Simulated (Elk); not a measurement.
## Core levels of GdAg

```yaml
crystal:
  lattice:
    - [3.65400, 0.00000, 0.00000]
    - [0.00000, 3.65400, 0.00000]
    - [0.00000, 0.00000, 3.65400]
  atoms:
    - { symbol: Gd, position: [0.00000, 0.00000, 0.00000] }
    - { symbol: Ag, position: [0.50000, 0.50000, 0.50000] }
```

Atoms are numbered in the order listed.

The conventional cell has a = 3.654 Å, b = 3.654 Å, c = 3.654 Å, α = 90.00°, β = 90.00°, γ = 90.00°. Gd (atom 1) has 8 Ag at 3.16 Å as nearest neighbours. Ag (atom 2) is surrounded by 8 Gd at 3.16 Å.

Structure from Materials Project entry mp-542779 (possibly hypothetical), not relaxed further.

Semilocal functionals without a Hubbard term describe localised f shells poorly; where the shell is localised, the real material differs.

Runs of this kind can end on a higher state of the open shell or of the magnetic order, so this needn't be the ground state of the method.

These are results of DFT, PBE, all-electron APW+lo, Dirac cores, scalar-relativistic bands in Elk 11.2.3 with local patches, not measurements.

Sampling and basis: a Γ-centred 8×8×8 k mesh, Fermi–Dirac smearing of 0.0544 eV, R·Kmax = 8 on the mean sphere radius, lmax = 10, spin-polarised from start moments Gd1 up, ending with a cell moment of 7.03 μB; no run of a second program bears this one out, and levels, gaps and moments can depend on Elk's basis and start.

Levels are Kohn–Sham eigenvalues in eV below the Fermi level. Cores are solved by the Dirac equation on point nuclei, without Breit or QED terms; the bands are scalar-relativistic. These are initial-state values: measured binding energies are usually larger (except deep s levels of the heaviest atoms), while splittings and shifts carry over better.

Ag2 (sphere radius 2.60 bohr, 46.02 e inside): 1s 25313.8, 2s 3724.4, 2p1/2 3460.8, 2p3/2 3285.5, 3s 680.99, 3p1/2 576.16, 3p3/2 545.21, 3d3/2 359.70, 3d5/2 353.47

(1) List the core levels of Gd1.

(2) What are the spin–orbit splittings of the core shells of Ag2?

Results:

(1) 1s 50046.0, 2s 8253.5, 2p1/2 7836.2, 2p3/2 7140.3, 3s 1824.39, 3p1/2 1643.67, 3p3/2 1500.90, 3d3/2 1189.14, 3d5/2 1158.04, 4s 362.02, 4p1/2 291.68, 4p3/2 259.93, 4d3/2 144.13, 4d5/2 138.40.

(2) 2p 175.3 eV, 3p 30.9 eV, 3d 6.2 eV.

Run time: the Elk run behind this (2 atoms in its input) needed 3.2 min on one thread of Arm Neoverse V1. Command: `OMP_NUM_THREADS=1 elk`. The host was shared with other jobs.
